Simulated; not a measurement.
SnAu: a faulty run and its cure

Someone meant to compute SnAu with r2SCAN, plane waves and PAW and wrote this input.

```yaml
crystal:
  lattice:
    - [4.3139984447, 0.0, 0.0]
    - [-2.1569992223, 3.736032245, 0.0]
    - [0.0, 0.0, 5.512]
  atoms:
    - { symbol: Sn, position: [0.3333333333, 0.6666666667, 0.25] }
    - { symbol: Sn, position: [0.6666666667, 0.3333333333, 0.75] }
    - { symbol: Au, position: [0.0, 0.0, 0.0] }
    - { symbol: Au, position: [0.0, 0.0, 0.5] }
basis:
  ecutwfc: 110
kpoints:
  mp_grid: { grid: [12, 12, 8] }
hamiltonian:
  xc: r2scan
scf:
  occupations: { method: gaussian, width: 0.1 }
  max_iter: 76
output:
  forces: true
  stress: true
  eigenvalues: true
```

Command:

```bash
dft run input.yaml --threads 1 --pin off --max-ram 2560MiB --backend cpu --events-out ev --progress --plain --runs-dir out
```

From the log (HF is the Harris–Foulkes energy, dr2 the density residual in eV):

```text
Pseudopotential: Au, paw, valence charge 19, recommended cutoff 500 eV (meta_gga)
Crystal: 4 atoms, lattice volume = 88.838 Å³
Basis set: ecut = 110 eV, 225 PW (Γ), exchange–correlation on 60×60×80 points (64 copies of the dense FFT grid, shifted against one another)
Bands: 40, of which v1, the nominal top of the filled ones, is band 33 counted from 1 (32 counted from 0)
Symmetry: 24 space group operations
Space group: P63/mmc (ITA 194), of the structure as read, at distance tolerance 4.5e-5 Å
k-points: 95 of 1152
PAW frozen core: Sn, regenerated for the run's functional (the file was generated under x = pbe(κ = 0.804, μ = 0.2195), c = pbe(β = 0.0667))
PAW frozen core: Au, regenerated for the run's functional (the file was generated under x = pbe(κ = 0.804, μ = 0.2195), c = pbe(β = 0.0667))
Initial density: superposition of atomic densities, corrected by the library's trained network
SCF iter   1: HF=-37907.859997 eV  Δρ=7.43e-1  dr2=4.03e2  dr2_τ=3.61e1
SCF iter   2: HF=-37713.646119 eV  Δρ=2.43e-1  dr2=5.25e1  dr2_τ=4.30e0
SCF iter   3: HF=-37688.524279 eV  Δρ=4.10e-2  dr2=1.71e0  dr2_τ=2.56e-1
SCF iter   4: HF=-37687.947871 eV  Δρ=7.25e-3  dr2=4.37e-2  dr2_τ=2.72e-3
   ...
SCF iter   7: HF=-37687.933420 eV  Δρ=2.46e-5  dr2=9.36e-7  dr2_τ=5.25e-8
SCF iter   8: HF=-37687.933420 eV  Δρ=3.67e-6  dr2=2.51e-8  dr2_τ=8.50e-10
SCF iter   9: F=-37687.933420 eV  HF=-37687.933420 eV  Δρ=3.59e-7  dr2=2.36e-10  dr2_τ=6.12e-12
SCF 1 converged in 9 iterations: F = -37687.933420 eV  dr2 = 2.36e-10
SCF converged after 9 iterations
Free energy (F): -37687.933420 eV
E sigma→0 (E₀):  -37687.930128 eV
Entropy (-TS):   -0.006585 eV (-1.646 meV/atom)
Fermi energy:    15.854358 eV
--- Forces (eV/Å), atoms counted from 1 ---
  atom   1  Sn    -0.00000000    -0.00000000     0.00000000
  atom   2  Sn     0.00000000     0.00000000     0.00000000
  atom   3  Au     0.00000000     0.00000000    -0.00000000
  atom   4  Au     0.00000000     0.00000000     0.00000000
--- Stress (GPa, compression-positive) ---
       37.106795      -0.000000       0.000000
       -0.000000      37.106795       0.000000
        0.000000       0.000000      52.978906
  P = ⅓ Tr σ = 42.3975 GPa (423.975 kbar)
```

Problem. The run converged, but its numbers aren't those of the intended crystal and state. Why?

Solution. The fault is a cutoff far under the potentials' need. The plane waves can't represent the pseudo-wavefunctions. The cure is the recommended cutoff.

Fix (which also takes the iteration limit of the reference run):

```diff
 basis:
-  ecutwfc: 110
+  ecutwfc: 500
 scf:
-  max_iter: 76
```

With the mended input the run converges and gives no gap, a pressure of 3.44 GPa. The faulty run's energy lay 179 eV per atom higher.

The mended run took 43 s on 1 thread of Intel(R) Xeon(R) Platinum 8259CL CPU @ 2.50GHz (Skylake/Cascade Lake) (shared host), peak memory 0.79 GiB.